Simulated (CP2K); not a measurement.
AlP:

```xyz
2
Lattice="3.8544 0.0000 0.0000 1.9272 3.3380 0.0000 1.9272 1.1127 3.1471" Properties=species:S:1:pos:R:3 pbc="T T T"
P     5.7817    3.3380    2.3604
Al    0.0000    0.0000    0.0000
```

Base run:

| Item | Value |
| --- | --- |
| Program | CP2K 2026.2 |
| Functional | PBEsol |
| Potentials or basis | POTENTIAL_UZH P GTH-PBE-q5, Al GTH-PBE-q3; TZVP-MOLOPT-PBE-GTH basis |
| Density cutoff | 6123 eV |
| k mesh | 8 × 8 × 8 |
| Occupations | gaussian, width 0.1 eV |
| Spin | no spin polarisation |

Its results: band gap on the k mesh 1.47 eV, indirect (least direct gap 3.25 eV); pressure 2.3 GPa.

Q: The run is repeated on the same cell with these changes: functional from PBEsol to PBE; occupations from gaussian, width 0.1 eV to gaussian, width 0.02 eV. What comes out?

A: Band gap on the k mesh 1.64 eV, indirect (least direct gap 3.35 eV); pressure 2.8 GPa.

Caveats: the basis of atomic orbitals isn't converged, which shifts pressures, moduli and gaps; the potentials were made for another functional, which shifts forces and pressure (some runs).

A k mesh can miss the band edges.

Wall times with 2 atoms in the input: PBEsol single point, 25 s; PBE single point, 26 s. They ran on one thread of Arm Neoverse V2. Launch command: `OMP_NUM_THREADS=1 cp2k.psmp -i alp_scf.inp -o alp_scf.out`. This isn't a like-for-like benchmark. The hosts were shared, so the times are rough.
